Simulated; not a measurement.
Crystal: Al2O3.

```
Al O
1.0
     4.83556   -2.75217    0.00000
     4.83556    2.75217    0.00000
     0.00000    0.00000    4.92453
Al O
4 6
Direct
  0.00767 0.32864 0.93177
  0.67136 0.99233 0.93177
  0.32864 0.00767 0.43177
  0.99233 0.67136 0.43177
  0.21910 0.78090 0.48915
  0.10106 0.34116 0.58752
  0.65884 0.89894 0.58752
  0.34116 0.10106 0.08752
  0.89894 0.65884 0.08752
  0.78090 0.21910 0.98915
```

Measurements of this composition are mostly on another form, of space group No. 167.

- Program: an electronic-structure code
- Task: relaxation of cell and atoms
- Functional: RPBE
- Dispersion: D3(BJ)
- Potentials or basis: built-in PAW
- Cutoff: 420 eV (not typed: the program's choice for these potentials)
- k mesh: 6 × 6 × 6
- Occupations: fermi-dirac, width 0.05 eV
- Spin: no spin polarisation

At the start: volume 13.11 Å³/atom.

How do energy, volume and symmetry change on relaxing?

It ends after 10 steps and the volume is 12.52 Å³/atom (-4.5 %); space group Cmc2_1 (No. 36, to 0.05 Å).

Step by step:
```
step  energy change (eV)  largest force (eV/Å)  volume (Å³)
   1              0.0000                0.2562       131.07
   2             -0.0172                0.2325       130.29
   3             -0.0656                0.0969       127.16
   4             -0.0733                0.2946       125.44
   5             -0.0852                0.1093       125.42
   6             -0.0860                0.0141       125.50
   7             -0.0857                0.0010       125.59
   8             -0.0731                0.0011       125.59
   9             -0.0747                0.0036       125.17
  10             -0.0733                0.0035       125.17
```

Final structure:
```
CELL_PARAMETERS angstrom
4.80423 -2.70281 0.00000
4.80423 2.70281 0.00000
0.00000 0.00000 4.81962
ATOMIC_POSITIONS crystal
Al 0.99850 0.32983 0.92967
Al 0.67017 0.00150 0.92967
Al 0.32983 0.99850 0.42967
Al 0.00150 0.67017 0.42967
O 0.24591 0.75409 0.51997
O 0.08136 0.33859 0.57421
O 0.66141 0.91864 0.57421
O 0.33859 0.08136 0.07421
O 0.91864 0.66141 0.07421
O 0.75409 0.24591 0.01997
```

Caveat: the plane-wave basis is chosen anew once the cell has moved, so the energies of steps on either side of that aren't comparable; the pressure holds a Pulay correction of +0.5 GPa for the finite cutoff; the PAW data sets come from PBE, with cores solved anew for the run's functional, which leaves a small shift of forces and pressure.

Time and hardware: the RPBE+D3(BJ) cell relaxation behind this (10 atoms in its input) needed 51 s of wall time on 4 threads of Arm Neoverse V2, with a peak memory of 0.52 GiB. Launch command: `dft run input.yaml --threads 4 --pin off --max-ram 11264MiB --backend cpu --events-out ev --progress --plain --runs-dir out`. The host was shared, and the program was a development build.
